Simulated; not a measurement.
# Equation of state of ZrPt₃ from a dense series

```xyz
4
Lattice="3.9900 0.0000 0.0000 0.0000 3.9900 0.0000 0.0000 0.0000 3.9900" Properties=species:S:1:pos:R:3 pbc="T T T"
Zr    0.0000    0.0000    0.0000
Pt    0.0000    1.9950    1.9950
Pt    1.9950    0.0000    1.9950
Pt    1.9950    1.9950    0.0000
```

Atom numbers follow the list: Zr1, Pt2, Pt3, Pt4.

The cell comes from COD entry 1522858, which wasn't checked; take it as a given geometry.

No spin–orbit coupling, which matters for the heavy atoms here.

The calculation used DFT, LDA, all-electron LAPW, scalar-relativistic.

Settings: a Γ-centred 9×9×9 k mesh, Fermi–Dirac smearing of 0.08 eV, basis error target 1 meV/atom, no spin polarisation.

The cell is scaled evenly. Fractional coordinates are held (clamped ions).

```json
{"V (Å³/atom)": "14.927", "P (GPa)": "14.33"}
{"V (Å³/atom)": "15.563", "P (GPa)": "1.72"}
{"V (Å³/atom)": "15.721", "P (GPa)": "-0.99"}
{"V (Å³/atom)": "15.880", "P (GPa)": "-3.55"}
{"V (Å³/atom)": "16.039", "P (GPa)": "-5.95"}
{"V (Å³/atom)": "16.198", "P (GPa)": "-8.22"}
{"V (Å³/atom)": "16.516", "P (GPa)": "-12.36"}
{"V (Å³/atom)": "16.833", "P (GPa)": "-16.02"}
```

Q: Fit a third-order Birch–Murnaghan curve to the pressures.

A: P = (3B0/2)(y^(7/2) − y^(5/2))[1 + (3/4)(B0′ − 4)(y − 1)] with y = (V0/V)^(2/3) fits within 0.01 GPa for V0 = 15.662 Å³/atom, B0 = 265.2 GPa and B0′ = 4.91.

Q: Predict the pressure at the withheld volume, 15.245 Å³/atom.

A: There y = 1.0182, so the fit gives 7.64 GPa; the run gave 7.65 GPa.

Timing: 9 timed runs behind this (inputs of 4 atoms) needed 71 s to 3.9 min of wall time each (median 1.9 min), on one thread of Arm Neoverse V1 or Intel Xeon Platinum 8488C (Sapphire Rapids). Launch command: `dft run input.yaml --threads 1 --pin off --max-ram 4096MiB --backend cpu --events-out ev --progress --plain --runs-dir out`. The hosts were shared, so the times are rough. The program was a development build.
